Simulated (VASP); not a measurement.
The system is CaCl2.

```
Ca Cl
1.0
     6.40524    0.00000    0.00000
     0.00000    6.40524    0.00000
     0.00000    0.00000    4.18433
Ca Cl
2 4
Direct
  0.00000 0.00000 0.00000
  0.50000 0.50000 0.50000
  0.19680 0.80320 0.50000
  0.30320 0.30320 0.00000
  0.80320 0.19680 0.50000
  0.69680 0.69680 0.00000
```

The cell comes from a database or a generator and needn't be the stable form of this composition.

Program: VASP 6.6.1. Alike in all runs: potentials or basis VASP PAW PBE potentials, release 64 (Ca_sv, Cl); no spin polarisation; cell as given; k mesh 4 × 4 × 7; cutoff (eV) 520.

Question: Order these runs on this cell by their band gap on the k mesh, lowest first.
A. level MS2; smearing fermi-dirac 0.05 eV
B. level revTPSS; smearing fermi-dirac 0.05 eV
C. level PBE; smearing gaussian 0.012 eV

Answer: C (5.36 eV), B (5.68 eV), A (6.03 eV).

Caveats: an odd mesh through Γ misses points on the zone boundary, where band edges often lie (some runs).

Wall time of the runs with 6 atoms in the input: PBE single point, 44 s; MS2 band structure, 11 min; revTPSS band structure, 11 min. They ran on one MPI rank of Intel Xeon 6975P-C (Granite Rapids). The times give a sense of scale, and aren't a controlled comparison. The hosts were shared, so the times are rough.
